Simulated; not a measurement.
Runs of the program on TiTe2. It takes space group P-3m1 (No. 164, trigonal). The conventional cell has a = 3.777 Å, b = 3.777 Å, c = 6.498 Å, α = 90.00°, β = 90.00°, γ = 120.00°. Te (site symmetry 3m) has 3 Ti at 2.77 Å as nearest neighbours. Ti (site symmetry -3m) has 6 Te at 2.77 Å as nearest neighbours.

| task | level | cell | k mesh | smearing | points for each segment of the path | mesh quality | gap on the mesh (eV) | pressure (GPa) | relaxed volume (Å³/atom) | largest force (eV/Å) |
| --- | --- | --- | --- | --- | --- | --- | --- | --- | --- | --- |
| single point | PBE | as given | 8 × 8 × 4 | gaussian 0.012 eV | - | not flagged | none | 0.9 | - | 0.01 |
| relaxation of cell and atoms | BLYP | relaxed | 8 × 8 × 4 | fermi-dirac 0.05 eV | - | not flagged | none | 0.0 | (b) | 0.01 |
| single point | PBE | as given | 8 × 8 × 4 | gaussian 0.015 eV | - | not flagged | none | 0.9 | - | 0.01 |
| relaxation of cell and atoms | revPBE | relaxed | 8 × 8 × 4 | fermi-dirac 0.05 eV | - | not flagged | none | 0.0 | 40.80 | - |
| band structure | HF | as given | 4 × 4 × 2 | fermi-dirac 0.05 eV | 4 | coarse | 4.29 | 9.7 | - | 0.78 |
| band structure | revPBE | as given | 8 × 8 × 4 | fermi-dirac 0.05 eV | 14 | not flagged | none | (a) | - | 0.07 |
| single point | PBE | as given | 8 × 8 × 4 | gaussian 0.013 eV | - | not flagged | none | 0.9 | - | 0.01 |
| single point | PBEsol0 | as given | 5 × 5 × 3 | fermi-dirac 0.1 eV | - | coarse | none | -2.7 | - | 0.44 |

Alike in all rows: potentials or basis built-in PAW; no spin polarisation; cutoff (eV) 420.

Q: Estimate the missing entries.

A: (a) 2.3; (b) 44.01.

Caveats: some runs use coarse meshes; the PAW data sets come from PBE, with cores solved anew for the run's functional, which leaves a small shift of forces and pressure (some runs); this functional lacks dispersion, which binds the layers, so the pressure and a relaxed spacing across them are unreliable (some runs); the volume moved by over 15 % (some runs); the plane-wave basis is chosen anew once the cell has moved, so the energies of steps on either side of that aren't comparable (some runs); this functional lacks dispersion, which binds the layers, so the pressure and a relaxed spacing across them are unreliable, and here the layers came unbound (some runs); spin-orbit coupling is left out, which moves the levels of the heavy elements (some runs); the thresholds are loose for stress (some runs).

A k mesh can miss the band edges, and the runs leave out spin-orbit coupling on Te.

A gap of «none» marks a metal or a gap under the smearing width.

Wall time of the runs with 3 atoms in the input: PBE single point (3 runs), 1.1 to 1.5 s each; revPBE band structure, 3.4 s; revPBE cell relaxation, 34 s; BLYP cell relaxation, 34 s; HF band structure, 88 s; PBEsol0 single point, 92 s. They ran on 2 threads of Arm Neoverse V1 or Intel Xeon 6975P-C (Granite Rapids). Launch command: `dft run input.yaml --threads 2 --pin off --max-ram 5632MiB --backend cpu --events-out ev --progress --plain --runs-dir out`. The times give a sense of scale, and aren't a controlled comparison. The hosts were shared with other jobs. The program was a development build.
